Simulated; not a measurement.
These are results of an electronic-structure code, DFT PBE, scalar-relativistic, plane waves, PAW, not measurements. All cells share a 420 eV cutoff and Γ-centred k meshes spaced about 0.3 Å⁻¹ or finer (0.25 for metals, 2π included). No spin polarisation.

All energies are static (0 K, no zero-point motion).

Two relaxed structures of ZrB:

1. Space group P6_3/mmc (No. 194), hexagonal, a = 3.586 Å, c = 5.283 Å. Zr is surrounded by 6 B at 2.46 Å; B has 6 Zr at 2.46 Å and 2 B at 2.64 Å.

2. Space group Fm-3m (No. 225), cubic, a = 4.905 Å. Around Zr lie 6 B at 2.45 Å; B has 6 Zr at 2.45 Å.

Question: Which would you expect to be lower, and how large is the difference?

Answer: Cell 1 is lower, by 35 meV/atom. Cell 1 has the anti-nickel arsenide type, space group P6_3/mmc (No. 194), 14.7 Å³/atom and no gap on its mesh; cell 2 has the rock salt type, space group Fm-3m (No. 225), 14.7 Å³/atom and no gap. Both come from trial cells of a structure search, whose lowest cell (R-3m, 13.9 Å³/atom) lies 0.30 eV/atom below the lower of the two. Cell 2 has the structure into which a cell as deposited in COD relaxes.

Trial moments fell under 0.15 μB along the way in P6_3/mmc and Fm-3m; another start might hold them. Cells relaxed within their symmetry can be saddle points. Some types were kept out of the candidates beforehand, so the set may lack a known form.

The preference for the anti-nickel arsenide cell is modest, and neither Zr–B distance nor volume accounts for it, since both are almost the same in the two structures. What changes is the arrangement: boron stays octahedrally coordinated, while zirconium goes from an octahedron in rock salt to a trigonal prism. Rock salt suits ZrC, whose electron count fills the bonding p–d states; the monoboride has one electron fewer per formula unit, which probably weakens that preference and lets the prism compete. The B–B contact of 2.64 Å is too long for a normal covalent bond, so boron chains are not an obvious source of the gain.

The larger message is that both structures lie well above the denser R-3m cell. Electron-poor boron tends to bond to itself in metal borides, and this suggests that R-3m gains from B–B links that isolated boron sites cannot provide. The ordering of these polymorphs leaves open whether any of them would survive decomposition into zirconium and ZrB₂.

Wall time of the runs with 2 to 4 atoms in the input, where recorded: PBE single point (2 runs), 2.1 to 4.4 s each; PBE cell relaxation (4 runs), 9.6 to 51 s each. They ran on one thread of Arm Neoverse V2. Launch command: `dft run input.yaml --threads 1 --pin off --max-ram 2560MiB --backend cpu --events-out ev --progress --plain --runs-dir out`. Each time covers all that its run computed. The hosts were shared, and the program was a development build.
